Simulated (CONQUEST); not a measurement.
Crystal: LaN.

```
La N
1.0
     3.75611    0.00000    0.00000
     0.00000    4.45848    0.00000
     0.00000    0.00000    4.45848
La N
2 2
Direct
  0.73851 0.50000 0.00000
  0.26149 0.00000 0.50000
  0.00000 0.00000 0.00000
  0.00000 0.50000 0.50000
```

The cell comes from a database or a generator and needn't be the stable form of this composition.

| Property | Result |
| --- | --- |
| Program | CONQUEST 1.3 |
| Task | single point |
| Functional | PBEsol |
| Potentials or basis | PseudoDojo NC PBEsol, DZP, grid cutoff 150 Ha |
| k mesh | 7 × 6 × 6 |
| Occupations | fermi-dirac, width 0.05 eV |
| Spin | no spin polarisation |

On this cell: pressure -2.4 GPa; largest force 0.016 eV/Å; band gap on the k mesh 1.57 eV, indirect (least direct gap 1.84 eV).

The same run follows on a disturbed copy (atoms moved at random, drawn with an rms of 0.05 Å):

```
La N
1.0
     3.75611    0.00000    0.00000
     0.00000    4.45848    0.00000
     0.00000    0.00000    4.45848
La N
2 2
Direct
  0.73034 0.51356 0.00248
  0.26197 0.00107 0.50888
  0.00886 0.00734 0.99768
  0.01538 0.48847 0.50547
```

Question: What does the disturbed cell give?

Answer: The energy moves by +15.5 meV/atom; pressure -3.1 GPa; largest force 0.687 eV/Å; band gap on the k mesh 1.57 eV, indirect (least direct gap 1.81 eV).

Forces in eV/Å, atoms in the order of the input:
```
La   0.452 -0.479  0.079
La   0.213  0.172 -0.229
N   -0.312 -0.286  0.226
N   -0.373  0.575 -0.057
```

Stress tensor (GPa, compression positive):
```
-3.28  0.55 -0.50
 0.55 -2.60 -0.12
-0.50 -0.12 -3.26
```

Caveats: spin-orbit coupling is left out, which moves the levels of the heavy elements; an odd mesh through Γ misses points on the zone boundary, where band edges often lie; the basis of atomic orbitals isn't converged, which shifts pressures, moduli and gaps.

Time and hardware: of two timed runs behind this (PBEsol single point), the shorter took 2.3 min of wall time and the longer 2.8 min, on one thread of Intel Xeon 6975P-C (Granite Rapids). Launch command: `OMP_NUM_THREADS=1 Conquest`. The hosts were shared with other jobs, which can slow a run.
